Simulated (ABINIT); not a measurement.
SiO2:

```
Si O
1.0
     4.23317    0.00000    0.00000
     0.00000    4.23317    0.00000
     0.00000    0.00000    2.69349
Si O
2 4
Direct
  0.00000 0.00000 0.00000
  0.50000 0.50000 0.50000
  0.80684 0.19316 0.50000
  0.30684 0.30684 0.00000
  0.19316 0.80684 0.50000
  0.69316 0.69316 0.00000
```

The cell comes from a database or a generator and needn't be the stable form of this composition.

Base run:

```yaml
Program: ABINIT 10.8.3 (patched build)
Functional: r2SCAN
Potentials_or_basis: JTH PAW PBE v2.0
Cutoff: 762 eV
k_mesh: 6 × 6 × 10
Occupations: fermi-dirac, width 0.05 eV
Spin: no spin polarisation
```

Its results: band gap on the k mesh 5.94 eV, direct; pressure -12.9 GPa; largest force 0.162 eV/Å.

Q: The run is repeated on the same cell with these changes: functional from r2SCAN to PBEsol; cutoff from 762 eV to 626 eV; fine-grid cutoff from 1360.57 eV to 1224.51 eV. What comes out?

A: Band gap on the k mesh 4.95 eV, direct; pressure -8.8 GPa; largest force 0.091 eV/Å.

Caveats: the PAW data sets were made with another functional, which shifts forces and pressure a little.

Wall time of the runs with 6 atoms in the input: PBEsol band structure, 2.1 min; r2SCAN band structure, 8.7 min. They ran on one thread of Arm Neoverse V2. Launch command: `abinit run.abi > log 2>&1`. The times give a sense of scale, and aren't a controlled comparison. The hosts were shared, so the times are rough.
